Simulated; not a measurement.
Gd₂SO₂ (Ce2O2S-type structure)

Level of theory: DFT, HSE06, scalar-relativistic, collinear spin; plane waves to 420 eV with PAW datasets, 6×6×4 k-mesh, Gaussian smearing of 0.05 eV. The datasets are the program's generated set soft_2.

Space group P-3m1 (No. 164). a = 3.853 Å, b = 3.853 Å, c = 6.663 Å, α = 90.00°, β = 90.00°, γ = 120.00°
```tsv
atom	site	symmetry	x	y	z
Gd	2d	3m.	0.3333	0.6667	0.2811
O	2d	3m.	0.3333	0.6667	0.6295
S	1a	-3m.	0.0000	0.0000	0.0000
```

The start was a prototype's sites filled with these elements; the Crystallography Open Database holds the compound in this structure.

The volume is at zero pressure for this level.

The run used a cell of 5 atoms; the mesh refers to it.

```
Volume                                       : 17.13 Å³/atom
f electrons (orthogonalised atomic orbitals) : Gd 7.06
```

**Question.** What does HSE06 give for the band gap?

**Answer.** 3.81 eV.

**Question.** Estimate the site spin moments at this level of theory (HSE06).

**Answer.** Gd 6.88 μB.

**Question.** Fill in the bulk modulus (Birch–Murnaghan) (HSE06).

**Answer.** 129 GPa.

Within 0.6 eV of the edges the projected states are 74 % S 3p at the top of the valence band and 81 % Gd 5d at the bottom of the conduction band. The valence edge mixes anion p with metal states, so the bond is partly covalent and the gap isn't a plain transfer from S to Gd.

Hund's first rule gives Gd³⁺ with 7 f electrons 7 unpaired spins, a spin moment of 7 μB; the run has 6.88 μB on Gd (atomic spheres) and 7.06 f electrons on orthogonalised orbitals. The moment is close to the ion's, so in this run the shell is localised and nearly fully polarised.

**The experiment.** The Crystallography Open Database holds a measured cell of trigonal Gd2SO2 (space group P-3m1) at 293 K (2022, doi:10.1021/acs.chemmater.1c04105): a, c = 3.853, 6.666 Å, 17.15 Å³/atom.

**Comparison.** The computed cell (3.853, 6.663 Å, 17.13 Å³/atom) differs from the database's by −0.1 % in volume, about −0.0 % in length. Agreement this close is partly luck: the calculation is for a static lattice, the crystal has zero-point motion and thermal expansion.

Under the hybrid only the volume was relaxed: the cell's shape and the atoms' positions come from a cheaper relaxation on a coarse mesh. Spin–orbit coupling, which matters for such heavy elements, is left out. The run wasn't fully tested for a lower electronic state. Pressures of hybrids are less tightly converged. Site moments are of spin, integrated over atomic spheres. No antiparallel order was tried.

Cost: 5 of the runs behind this (HSE06 single point; inputs of 5 atoms) took 2 to 17 min of wall time each (median 2.1 min), on 4 threads of Arm Neoverse V1. Launch command: `dft run input.yaml --threads 4 --pin off --max-ram 8192MiB --backend cpu --events-out ev --progress --plain --runs-dir out`. The hosts were shared with other jobs. The program was a development build.
